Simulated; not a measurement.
# HgS (F-43m): elastic constants with LDA

Aim: the elastic constants of HgS with LDA.

Everything below comes from runs of the program. Logs are shortened: lines on timing, memory, paths and dates and some standing lists are left out, and cuts for length are marked.

### Step 1. The structure

Symmetry: F-43m, No. 216, cubic system. Conventional cell: a = 5.852 Å, b = 5.852 Å, c = 5.852 Å, α = 90.00°, β = 90.00°, γ = 90.00°. Hg (site symmetry -43m) has 4 S at 2.53 Å as nearest neighbours. S (site symmetry -43m) has 4 Hg at 2.53 Å as nearest neighbours.

Measurements of this composition are mostly on another form, of space group No. 152.

### Step 2. Elastic constants, LDA

File input.yaml:

```yaml
crystal:
  lattice:
    - [0.0, 2.92585, 2.92585]
    - [2.92585, 0.0, 2.92585]
    - [2.92585, 2.92585, 0.0]
  atoms:
    - { symbol: Hg, position: [0.0, 0.0, 0.0] }
    - { symbol: S, position: [0.75, 0.75, 0.75] }
kpoints:
  mp_grid: { grid: [6, 6, 6] }
scf:
  occupations: { method: fermi_dirac, width: 0.05 }
hamiltonian:
  xc: lda
  pseudopotentials: { kind: all_electron, lapw: { basis_error: 0.001 } }
output:
  forces: true
  stress: true
elastic:
  mode: relaxed_ion
  stencil: two_point
```

Potentials or basis: all-electron LAPW, scalar-relativistic.

The run is started by

```sh
> dft run input.yaml --threads 1 --pin off --max-ram 3072MiB --backend cpu --events-out ev --progress --plain --runs-dir out
```

What it wrote:

```text
Warning: RAYON_NUM_THREADS=1 ignored (pool sized by the plan → 1); use --threads N
LAPW: plane waves up to 8.380 Å⁻¹, error target 1.0e-3 eV per atom; small_component_spin mean_spin; S in spheres of 1.060 Å, 14 of its electrons in bands, Dirac shells []; Hg in spheres of 1.398 Å, 44 of its electrons in bands, Dirac shells [] (how accurate: hamiltonian.pseudopotentials.lapw.basis_error, Limitations)
Engine: dft, aarch64-unknown-linux-gnu
Pseudopotentials: kind: all_electron
Pseudopotential: Hg, LAPW, valence charge 44, lapw/all_electron/scalar/gaussian/Hg, Koelling and Harmon's equation, gaussian nucleus
Pseudopotential: S, LAPW, valence charge 14, lapw/all_electron/scalar/gaussian/S, Koelling and Harmon's equation, gaussian nucleus
Functional definition: SPW92
  exchange = slater_x
  correlation = pw_c
Crystal: 2 atoms, lattice volume = 50.094 Å³
Basis set: ecut = 267.55451482531123 eV, 531 PW (Γ), exchange–correlation at level 2
Bands: 35, of which v1, the nominal top of the filled ones, is band 29 counted from 1 (28 counted from 0)
Symmetry: 24 space group operations
Space group: F-43m (ITA 216), of the structure as read, at distance tolerance 3.7e-5 Å
k-points: 16 of 216 (time reversal used)
Non-local potential: Hg, projectors of the file, none
Non-local potential: S, projectors of the file, none
Initial density: superposition of atomic densities (chi_scale 0.1, normalization cell, long waves kept (reshape's long-wave potential 0.00 eV rms))
Initial wavefunctions: plane waves of lowest kinetic energy (no species holds an atomic orbital)
Functional: x = slater, c = lda
iter 1 solved again at ethr=1.71e-3 eV; its pass at ethr=1.00e-1 eV (dr2=9.89e-1 eV) is discarded
SCF iter   1: F=—  HF=-544369.998404 eV  |F-HF|=—  |Δ(HF+E_count)|=         —  Δρ=3.22e-2  dr2=9.91e-1  ethr=1.71e-3  ⟨swp⟩=2.0  Hψ=3492  notcnv=0
preconditioner: auto → none  [insulator: Δε(μ)=1.041 eV  Ē_g=12.639 eV  σ=0.050 eV  W_gap=0.69  n_scr=14 (ndim 8)  ℏωp=22.3 eV  f_vac=0.294  D(μ)=0.13/eV (n_scr^D=0)  ε∞_Penn≈4.1]
iter 2 solved again at ethr=1.43e-4 eV; its pass at ethr=1.71e-3 eV (dr2=8.27e-2 eV) is discarded
SCF iter   2: F=—  HF=-544369.651682 eV  |F-HF|=—  |Δ(HF+E_count)|=   3.47e-1  Δρ=1.19e-2  dr2=8.27e-2  ethr=1.43e-4  ⟨swp⟩=2.0  Hψ=2846  notcnv=0
SCF iter   3: F=—  HF=-544369.574448 eV  |F-HF|=—  |Δ(HF+E_count)|=   7.72e-2  Δρ=5.06e-3  dr2=9.20e-3  ethr=1.43e-4  ⟨swp⟩=3.0  Hψ=1704  notcnv=0
SCF iter   4: F=—  HF=-544369.570631 eV  |F-HF|=—  |Δ(HF+E_count)|=         —  Δρ=9.34e-4  dr2=3.42e-4  ethr=1.59e-5  ⟨swp⟩=2.0  Hψ=1569  notcnv=0
the basis was enlarged: its passes take 98.5 KiB over the memory plan, 1 of 1 planned eigensolver slots
[... 126 lines left out ...]
  atom   1  Hg     0.00000000    -0.00000000    -0.00000000
  atom   2  S     -0.00000000     0.00000000    -0.00000000
  max |Σ_I F_I| component: 3.70e-17 eV/Å
--- Stress (GPa, compression-positive) ---
       -1.251651      -0.000000      -0.000000
       -0.000000      -1.251651       0.000000
       -0.000000       0.000000      -1.251651
  P = ⅓ Tr σ = -1.2517 GPa (-12.517 kbar)
--- Band table (eV; the first three rows and the last of 16) ---
  k-point 0: bands = ["-334.3699", "-334.3699", "-334.3670", "-334.3670", "-334.3670", "-194.6280", "-140.3332", "-140.3332", "-140.3332", "-104.5615", "-82.5671", "-82.5671", "-82.5671", "-82.5655", "-82.5655", "-82.5655", "-82.5636", "-52.8931", "-52.8931", "-52.8931", "-3.4199", "2.7188", "2.7188", "2.7188", "3.6345", "3.6345", "9.1929", "9.8606", "9.8606", "9.8606", "15.7004", "15.7004", "15.7004", "19.4457", "21.2582"]
  k-point 1: bands = ["-334.3699", "-334.3699", "-334.3670", "-334.3670", "-334.3670", "-194.6280", "-140.3332", "-140.3332", "-140.3332", "-104.5615", "-82.5671", "-82.5671", "-82.5671", "-82.5655", "-82.5655", "-82.5655", "-82.5636", "-52.8934", "-52.8932", "-52.8932", "-3.2842", "2.7668", "2.7815", "2.7815", "3.6314", "3.6314", "7.8073", "9.5991", "9.5991", "10.7713", "15.1558", "16.0403", "16.0403", "20.4077", "20.4077"]
  k-point 2: bands = ["-334.3699", "-334.3699", "-334.3670", "-334.3670", "-334.3670", "-194.6280", "-140.3332", "-140.3332", "-140.3332", "-104.5615", "-82.5671", "-82.5671", "-82.5671", "-82.5655", "-82.5655", "-82.5655", "-82.5636", "-52.8938", "-52.8933", "-52.8933", "-3.0010", "2.8869", "2.8869", "3.1194", "3.6634", "3.6634", "5.8449", "9.1066", "9.1066", "11.2407", "15.6923", "16.4229", "16.4229", "19.8403", "20.6084"]
  k-point 15: bands = ["-334.3699", "-334.3699", "-334.3670", "-334.3670", "-334.3670", "-194.6280", "-140.3332", "-140.3332", "-140.3332", "-104.5615", "-82.5671", "-82.5671", "-82.5671", "-82.5655", "-82.5655", "-82.5655", "-82.5636", "-52.8939", "-52.8936", "-52.8935", "-2.6656", "2.9902", "3.2359", "3.4075", "3.6842", "4.3317", "4.6852", "7.0982", "7.4861", "13.4128", "14.2190", "17.3784", "17.6214", "20.1819", "22.1136"]
--- Elastic constants: 2 strain directions × 2 members + reference (group order 24) ---
  dense FFT box of the reference and of every strained cell: 24×24×24
  strains applied: 11, 23; error gains: componentwise 1.00 (the most a stress slope's error grows in a printed constant), spectral 1.73 (1 for all six strains in a standard setting)
  C = ∂σ_k/∂η_j (tension-positive GPa; Voigt order 11 22 33 23 13 12):
        72.611     55.275     55.275     -0.000     -0.000     -0.000
        55.275     72.611     55.275      0.000      0.000      0.000
        55.275     55.275     72.611      0.000      0.000      0.000
         0.000     -0.000     -0.000     26.167     -0.000      0.000
         0.000      0.000     -0.000      0.000     26.167      0.000
        -0.000      0.000     -0.000      0.000      0.000     26.167
  reference stress σ⁰ (GPa):      1.252      1.252      1.252     -0.000      0.000      0.000
  no Pulay correction (none for the plane-wave cutoff is built on LAPW): the batch's stresses and constants are at fixed plane waves
  C* (energy form; C + prestress term) asymmetry max|C*_kj − C*_jk| = 1.421e-14 GPa — a small one proves nothing (zero by symmetry where the batch's group is 432, −43m or m−3m); a large one is finite-difference/SCF noise where every solve meets its electron count
  moduli (Voigt/Reuss/Hill, GPa): K = 61.05/61.05/61.05   G = 19.17/14.48/16.82   E = 46.22   ν = 0.374
  mechanically stable: yes (min eigenvalue of sym C = 17.34 GPa)
  where every solve meets its electron count the energy-path curvature estimates C_jj along a normal strain and C_jj − ¼(σ⁰_aa + σ⁰_bb) along a shear (ab), closely only under elastic.basis: deformed
  strain η (Voigt 11):  stress-route row diagonal C_11 = 72.61 GPa, energy-path curvature d²(F+E_count)/dδ²/Ω₀ = 72.61 GPa
         δ    σ_11 (GPa)             F (eV)   n_scf  n_hpsi   n_pw
    -2.000e-3       1.1061     -544369.5709485       8   32178    531   relax 0 steps, max|allowed force component| 1.11e-16 eV/Å
     2.000e-3       1.3965     -544369.5693833       7   29156    531   relax 0 steps, max|allowed force component| 1.11e-16 eV/Å
  strain η (Voigt 23):  stress-route row diagonal C_44 = 26.17 GPa, energy-path curvature d²(F+E_count)/dδ²/Ω₀ = 25.54 GPa
         δ    σ_23 (GPa)             F (eV)   n_scf  n_hpsi   n_pw
    -2.000e-3      -0.0523     -544369.5701953       2   12502    531   relax 3 steps, max|allowed force component| 5.68e-7 eV/Å
     2.000e-3       0.0523     -544369.5701953       2   12506    531   relax 2 steps, max|allowed force component| 3.14e-7 eV/Å
```

elastic_members.tsv:

```text
# convention: tension-positive GPa; Voigt order 11 22 33 23 13 12; engineering shear strains; stresses and constants hold the Pulay correction, whose part of sigma0, of c and of each member's stress the lines and columns named pulay_correction_..._gpa give (of c_energy it is that of c and, on the columns of strains 1 to 3, that of sigma0; of a layer's constants it is that of c in the plane, times a tenth of its plane spacing in ang); where a line pulay_correction_withheld stands none holds it
[... 11 lines left out ...]
3	2.0000000000e-3	1.2517057184e0	1.2518124789e0	1.2518124789e0	5.2334507876e-2	-1.3780997488e-16	-1.7409390410e-16	-5.4436957020e5	-5.4436956969e5	2	12506	531	2	3.1432281452e-7	0.0000000000e0	nan	nan	nan	nan	nan	nan	nan	0.0000000000e0
```

Run time: 3.4 min. Hardware: 1 thread of Arm Neoverse V1, shared host; peak memory 0.36 GiB.

What came out:

| Quantity | Value |
| --- | --- |
| Free energy | -544369.5702 eV |
| Pressure | -1.3 GPa |
| Band gap on the k mesh | none (metal or under the smearing width) |
| Elastic constants C11, C12, C44 | 73, 55, 26 GPa |
| Voigt bulk modulus | 61 GPa |

Elastic tensor in Voigt notation (GPa, in the Cartesian axes of the cell as first typed):
```
73 55 55  0  0  0
55 73 55  0  0  0
55 55 73  0  0  0
 0  0  0 26  0  0
 0  0  0  0 26  0
 0  0  0  0  0 26
```

Caveat: the k mesh is thin for a metal, which can move the energy by tens of meV per atom; a metal's response needs a denser mesh; elastic constants of metals need much finer meshes, so these are rough. The run has no spin-orbit coupling, so splittings on Hg are missing.
